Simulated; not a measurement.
Structure: K₂PbO₆H₆ (R-3) from a database structure, at its r2SCAN minimum. It is trigonal, R-3 (No. 148); a = 6.644 Å, c = 12.820 Å in the conventional setting, 10.89 Å³ an atom. K has 3 H at 2.74 Å and 9 O at 2.80–3.05 Å; H has 1 O at 0.98 Å and 1 K at 2.74 Å; Pb has 6 O at 2.18 Å; O has 1 H at 0.98 Å and 1 Pb at 2.18 Å and 3 K at 2.80–3.05 Å.

```cif
data_structure
_symmetry_space_group_name_H-M 'P 1'
_symmetry_Int_Tables_number 1
_cell_length_a 5.7421
_cell_length_b 5.7421
_cell_length_c 5.7421
_cell_angle_alpha 70.688
_cell_angle_beta 70.688
_cell_angle_gamma 70.688
_cell_volume 163.34
loop_
_atom_site_label
_atom_site_type_symbol
_atom_site_fract_x
_atom_site_fract_y
_atom_site_fract_z
_atom_site_occupancy
K1 K 0.71235 0.71235 0.71235 1
K2 K 0.28765 0.28765 0.28765 1
H1 H 0.19722 0.64197 0.74632 1
H2 H 0.74632 0.19722 0.64197 1
H3 H 0.64197 0.74632 0.19722 1
H4 H 0.80278 0.35803 0.25368 1
H5 H 0.25368 0.80278 0.35803 1
H6 H 0.35803 0.25368 0.80278 1
Pb1 Pb 0.00000 0.00000 0.00000 1
O1 O 0.20855 0.81972 0.68521 1
O2 O 0.68521 0.20855 0.81972 1
O3 O 0.81972 0.68521 0.20855 1
O4 O 0.79145 0.18028 0.31479 1
O5 O 0.31479 0.79145 0.18028 1
O6 O 0.18028 0.31479 0.79145 1
```

4 runs of a PAW code on this cell differ in the functional (and in the settings that go with it). Levels are in eV from each run's valence top; v1 is the last filled band, c1 the first empty one.

Run A, mean stress -0.4 GPa (compression positive):

| point | v5 | v3 | v1 | c1 | c2 | c3 |
| --- | --- | --- | --- | --- | --- | --- |
| Γ | -0.55 | -0.55 | 0.00 | 3.79 | 8.43 | 9.14 |
| T | -0.79 | -0.66 | -0.41 | 5.70 | 8.49 | 9.79 |
| H₂ | -0.82 | -0.64 | -0.26 | 5.50 | 9.15 | 9.57 |
| L | -0.72 | -0.51 | -0.02 | 4.89 | 7.99 | 9.76 |

Run B, mean stress 0.0 GPa (compression positive):

| point | v5 | v3 | v1 | c1 | c2 | c3 |
| --- | --- | --- | --- | --- | --- | --- |
| Γ | -0.40 | -0.37 | 0.00 | 2.80 | 7.39 | 8.10 |
| T | -0.62 | -0.53 | -0.33 | 4.59 | 7.45 | 8.74 |
| H₂ | -0.67 | -0.45 | -0.24 | 4.40 | 8.10 | 8.51 |
| L | -0.53 | -0.36 | -0.04 | 3.84 | 6.98 | 8.68 |

Run C, mean stress -0.5 GPa (compression positive):

| point | v5 | v3 | v1 | c1 | c2 | c3 |
| --- | --- | --- | --- | --- | --- | --- |
| Γ | -0.56 | -0.55 | 0.00 | 4.53 | 9.19 | 9.90 |
| T | -0.80 | -0.68 | -0.41 | 6.48 | 9.25 | 10.55 |
| H₂ | -0.83 | -0.65 | -0.26 | 6.28 | 9.91 | 10.34 |
| L | -0.73 | -0.51 | -0.02 | 5.66 | 8.74 | 10.53 |

Run D, mean stress +3.8 GPa (compression positive):

| point | v5 | v3 | v1 | c1 | c2 | c3 |
| --- | --- | --- | --- | --- | --- | --- |
| Γ | -0.34 | -0.29 | 0.00 | 2.40 | 6.80 | 7.44 |
| T | -0.55 | -0.51 | -0.27 | 4.15 | 6.87 | 8.16 |
| H₂ | -0.61 | -0.38 | -0.24 | 3.97 | 7.48 | 7.89 |
| L | -0.46 | -0.30 | -0.05 | 3.43 | 6.39 | 8.06 |

Q: Match the runs to PBE, r2SCAN, HSE06, PBE0.

A: A is HSE06, B is r2SCAN, C is PBE0, D is PBE. In order of the gap: PBE 2.40, r2SCAN 2.80, HSE06 3.79, PBE0 4.53 eV. The stress vanishes for r2SCAN, which relaxed the cell.

Spin-unpolarised throughout; all numbers are computed.

Spin-orbit coupling is left out; in compounds of Pb, Bi, Tl or Hg it can lower a gap by up to about 1 eV, split its edges or invert the bands.

The stress of a hybrid is loosely converged in these runs.

The meshes of the hybrids are coarse, so their gaps aren't converged to the digits shown.

Wall time of the runs with 15 atoms in the input: PBE band structure, 3.6 s; r2SCAN single point, 3.6 s; r2SCAN relaxation, 14 s; PBE relaxation, 19 s; HSE06 single point, 88 s; PBE0 single point, 2 min. They ran on one NVIDIA H100 GPU, with 2 threads of AMD EPYC 7R13 (Zen 3). Each time covers all that its run computed. The hosts were shared with other jobs. The program was a development build.
